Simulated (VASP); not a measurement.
Crystal: FeNi (Tetrataenite).

```
Ni Fe
1.0
     2.53300    0.00000    0.00000
     0.00000    2.53300    0.00000
     0.00000    0.00000    3.58200
Ni Fe
1 1
Direct
  0.50000 0.50000 0.50000
  0.00000 0.00000 0.00000
```

* Program: VASP 6.6.1
* Task: single point
* Functional: PBE
* Potentials or basis: VASP PAW PBE potentials, release 64 (Ni, Fe)
* Cutoff: 520 eV
* k mesh: 10 × 10 × 8
* Occupations: fermi-dirac, width 0.05 eV
* Spin: collinear spin, ferromagnetic start
* Starting moments: [1.0, 3.0] μB

On this cell: pressure -2.6 GPa; largest force under 0.003 eV/Å; net moment 3.31 μB per cell; site moments Ni +0.64; Fe +2.69 μB; band gap on the k mesh none (metal or under the smearing width).

The same run follows on a disturbed copy (atoms moved at random, drawn with an rms of 0.05 Å):

```
Ni Fe
1.0
     2.53300    0.00000    0.00000
     0.00000    2.53300    0.00000
     0.00000    0.00000    3.58200
Ni Fe
1 1
Direct
  0.50034 0.48919 0.50325
  0.00344 0.99289 0.01196
```

Problem. What changes?

Solution. The energy (extrapolated to zero smearing) moves by +2.1 meV/atom; pressure -2.5 GPa; largest force 0.258 eV/Å; net moment 3.31 μB per cell; site moments Ni +0.64; Fe +2.68 μB; band gap on the k mesh none (metal or under the smearing width).

Forces in eV/Å, atoms in the order of the input:
```
Ni   0.032  0.038  0.253
Fe  -0.032 -0.038 -0.253
```

Stress tensor (GPa, compression positive):
```
-2.54  0.00  0.04
 0.00 -2.54  0.04
 0.04  0.04 -2.45
```

Cost: of two timed runs behind this (PBE single point; inputs of 2 atoms), the shorter took 75 s of wall time and the longer 3.9 min, on one MPI rank of Intel Xeon Platinum 8488C (Sapphire Rapids). Launch command: `mpirun -np 1 vasp_std > vasp.out`. The hosts were shared with other jobs.
